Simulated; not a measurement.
The system is In2Se3.

```
In Se
1.0
     3.97541    0.00000    0.00000
     1.98610    3.44403    0.00000
     0.01644    0.02833    9.86408
In Se
2 3
Direct
  0.66685 0.66583 0.18963
  0.33315 0.33417 0.81037
  0.66656 0.66882 0.67635
  0.33344 0.33118 0.32365
  0.00000 0.00000 0.00000
```

The cell comes from a database or a generator and needn't be the stable form of this composition.

Base run:

- Program: an electronic-structure code
- Functional: r2SCAN
- Potentials or basis: all-electron LAPW, scalar-relativistic
- Cutoff: 248 eV
- Density cutoff: 990 eV
- Basis error allowed: 0.002 eV/atom
- k mesh: 8 × 8 × 3
- Occupations: fermi-dirac, width 0.05 eV
- Spin: no spin polarisation

Its results: pressure 0.0 GPa; largest force 0.019 eV/Å.

Problem. After a change of settings the same cell gave: pressure -2.7 GPa; largest force 0.136 eV/Å. Which change was it?
A. functional from r2SCAN to LDA
B. functional from r2SCAN to PBEsol
C. functional from r2SCAN to PBEsol; basis error allowed from 0.002 eV/atom to 0.001 eV/atom

Solution. A.

Not every run made on this cell is shown here.

Cost: 4 timed runs behind this (inputs of 5 atoms) took 71 s to 1.8 min of wall time each, on 4 threads of Intel Xeon Platinum 8488C (Sapphire Rapids) or Intel Xeon at 2.5 GHz (Skylake/Cascade Lake). The hosts were shared, and the program was a development build.
